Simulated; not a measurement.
Crystal: EuNi2As2.

```xyz
5
Lattice="-2.0437 2.0437 5.0634 2.0437 -2.0437 5.0634 2.0437 2.0437 -5.0634" Properties=species:S:1:pos:R:3 pbc="T T T"
Eu    0.0000    0.0000    0.0000
As    0.0000    0.0000    3.6922
As    0.0000    0.0000    6.4346
Ni    2.0437    0.0000    2.5317
Ni    0.0000    2.0437    2.5317
```

The cell is a database's computed one.

```yaml
Program: an electronic-structure code
Task: relaxation of cell and atoms
Functional: revPBE
Dispersion: D4
Potentials_or_basis: built-in PAW
Cutoff: "420 eV (not typed: the program's choice for these potentials)"
k_mesh: 9 × 9 × 9
Occupations: fermi-dirac, width 0.05 eV
Spin: collinear spin, ferromagnetic start
Starting_moments: "[7.0, 0.0, 0.0, 1.0, 1.0] μB"
```

At the start: volume 16.92 Å³/atom.

Problem. How do energy, volume and symmetry change on relaxing?

Solution. It ends after 6 steps and the volume is 16.44 Å³/atom (-2.8 %); space group I4/mmm (No. 139, to 0.05 Å); moment 6.77 μB per cell.

The path:
| step | energy change (eV) | largest force (eV/Å) | volume (Å³) |
| --- | --- | --- | --- |
| 1 | 0.0000 | 0.4112 | 84.59 |
| 2 | -0.0333 | 0.0811 | 82.30 |
| 3 | -0.0339 | 0.0004 | 82.08 |
| 4 | -0.0339 | 0.0094 | 82.22 |
| 5 | -0.0339 | 0.0004 | 82.19 |
| 6 | -0.0329 | 0.0004 | 82.19 |

Final structure:
```xyz
5
Lattice="-2.0253 2.0253 5.0095 2.0253 -2.0253 5.0095 2.0253 2.0253 -5.0095" Properties=species:S:1:pos:R:3 pbc="T T T"
Eu    0.0000    0.0000    0.0000
As    0.0000    0.0000    3.7040
As    0.0000    0.0000    6.3150
Ni    2.0253    0.0000    2.5047
Ni    0.0000    2.0253    2.5047
```

Caveat: the plane-wave basis is chosen anew once the cell has moved, so the energies of steps on either side of that aren't comparable; without U or exact exchange the f levels are misplaced, which can close gaps and shift moments and volumes; pairwise dispersion overbinds metals, which lowers pressure and volume; the PAW data sets come from PBE, with cores solved anew for the run's functional, which leaves a small shift of forces and pressure.

Run time: the revPBE+D4 cell relaxation behind this (5 atoms in its input) took 3 min of wall time on 2 threads of AMD EPYC 7R43 (Zen 3), with a peak memory of 0.83 GiB. Launch command: `dft run input.yaml --threads 2 --pin off --max-ram 5632MiB --backend cpu --events-out ev --progress --plain --runs-dir out`. The host was shared, and the program was a development build.
